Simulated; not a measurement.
# What spin–orbit coupling does to the bands of TiNi

```
CELL_PARAMETERS angstrom
2.98807 0.00000 0.00000
0.00000 2.98807 0.00000
0.00000 0.00000 2.98807
ATOMIC_POSITIONS crystal
Ti 0.50000 0.50000 0.50000
Ni 0.00000 0.00000 0.00000
```

Atom numbers follow the list: Ti1, Ni2.

Structure from Materials Project entry mp-571 (possibly hypothetical), not relaxed further.

Spin polarisation is left out, and whether a magnetic state lies lower isn't shown here.

Levels of theory: DFT, PBE, all-electron LAPW, scalar-relativistic; DFT, PBE, all-electron LAPW, Dirac equation with spin-orbit coupling.

Sampling and basis: a Γ-centred 14×14×14 k mesh, Fermi–Dirac smearing of 0.05 eV, basis error target 1 meV/atom, no spin polarisation.

Levels between -6 and 0 eV, each run counted from its own valence-band top where it has a gap, else its Fermi level. Scalar levels are listed once for both spins; with the coupling every spinor state is counted. Levels near the edges of the range can cross them.

Task: At Γ (0.000, 0.000, 0.000) the scalar-relativistic levels are -3.90 (×2), -1.98 (×3). What are they with spin–orbit coupling?

Result: -3.90 (×4), -2.02 (×4), -1.89 (×2).

Task: At X (0.000, 0.500, 0.000) the scalar-relativistic levels are -4.32, -3.84, -2.75, -2.08 (×2), -1.67, -0.74, -0.59. What are they with spin–orbit coupling?

Result: -4.33 (×2), -3.84 (×2), -2.76 (×2), -2.14 (×2), -2.04 (×2), -1.65 (×2), -0.74 (×2), -0.59 (×2).

Task: At M (0.500, 0.500, 0.000) the scalar-relativistic levels are -4.52, -3.91, -2.75 (×2), -1.26, -0.72. What are they with spin–orbit coupling?

Result: -4.52 (×2), -3.92 (×2), -2.79 (×2), -2.72 (×2), -1.26 (×2), -0.72 (×2).

Run times: of two timed runs behind this (inputs of 2 atoms), the shorter took 31 s of wall time and the longer 3.6 min, on one thread (processor not recorded). Launch command: `dft run input.yaml --threads 1 --pin off --max-ram 2048MiB --backend cpu --events-out ev --progress --plain --runs-dir out`. The program was a development build.
